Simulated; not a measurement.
# LaCoO3: the cost of one run

Computed with an electronic-structure code (DFT PBE, PAW, plane waves, scalar-relativistic, unless a step's input says otherwise).

### 1 The system as given

Symmetry: Pm-3m, No. 221, cubic system. Conventional cell: a = 3.820 Å, b = 3.820 Å, c = 3.820 Å, α = 90.00°, β = 90.00°, γ = 90.00°. Around La (site symmetry m-3m) lie 12 O at 2.70 Å. Co (site symmetry m-3m) has 6 O at 1.91 Å as nearest neighbours. O (site symmetry 4/mmm) is surrounded by 2 Co at 1.91 Å and 4 La at 2.70 Å.

As a file:

```cif
data_structure
_symmetry_space_group_name_H-M 'Pm-3m'
_symmetry_Int_Tables_number 221
_cell_length_a 3.8200
_cell_length_b 3.8200
_cell_length_c 3.8200
_cell_angle_alpha 90.000
_cell_angle_beta 90.000
_cell_angle_gamma 90.000
_cell_volume 55.74
loop_
_atom_site_label
_atom_site_type_symbol
_atom_site_symmetry_multiplicity
_atom_site_Wyckoff_symbol
_atom_site_fract_x
_atom_site_fract_y
_atom_site_fract_z
_atom_site_occupancy
La1 La 1 a 0.00000 0.00000 0.00000 1
Co1 Co 1 b 0.50000 0.50000 0.50000 1
O1 O 3 c 0.50000 0.50000 0.00000 1
```

Atoms are counted from 1 in the order of input.yaml (O10 and so on).

The first starts: parallel moments, plain SCF; opposed moments +-, plain SCF; no spin polarisation; spin on, no moments given (the program may seed its own), plain SCF. What is tried next depends on their ends.

“Plain SCF” means no search for lower states. Ends within 0.2 meV/atom and 0.1 μB count as one state.

The total moment includes the space between the atomic spheres.

### 2 Parallel moments, plain SCF

input.yaml reads:

```yaml
crystal:
  lattice:
    - [7.64, 0.0, 0.0]
    - [0.0, 3.82, 0.0]
    - [0.0, 0.0, 3.82]
  atoms:
    - { symbol: La, position: [0.0, 0.0, 0.0] }
    - { symbol: La, position: [0.5, 0.0, 0.0] }
    - { symbol: Co, position: [0.25, 0.5, 0.5], spin: 3.0 }
    - { symbol: Co, position: [0.75, 0.5, 0.5], spin: 3.0 }
    - { symbol: O, position: [0.25, 0.5, 0.0] }
    - { symbol: O, position: [0.75, 0.5, 0.0] }
    - { symbol: O, position: [0.0, 0.5, 0.5] }
    - { symbol: O, position: [0.5, 0.5, 0.5] }
    - { symbol: O, position: [0.25, 0.0, 0.5] }
    - { symbol: O, position: [0.75, 0.0, 0.5] }
magnetization:
  spin_polarized: true
hamiltonian:
  xc: pbe
  pseudopotentials: { kind: paw }
basis:
  ecutwfc: 420
kpoints:
  mp_grid: { grid: [3, 5, 5] }
scf:
  occupations: { method: fermi_dirac, width: 0.02 }
  lower_state_search: "off"
output:
  forces: true
  stress: true
```

Started as:

```bash
> dft run input.yaml --threads 4 --pin off --max-ram 9216MiB --backend cpu --events-out ev --progress --plain --runs-dir out
```

What time and memory should one allow on 4 threads of Arm Neoverse V2, shared host?

About 7.4 s, with a peak of 0.59 GiB.
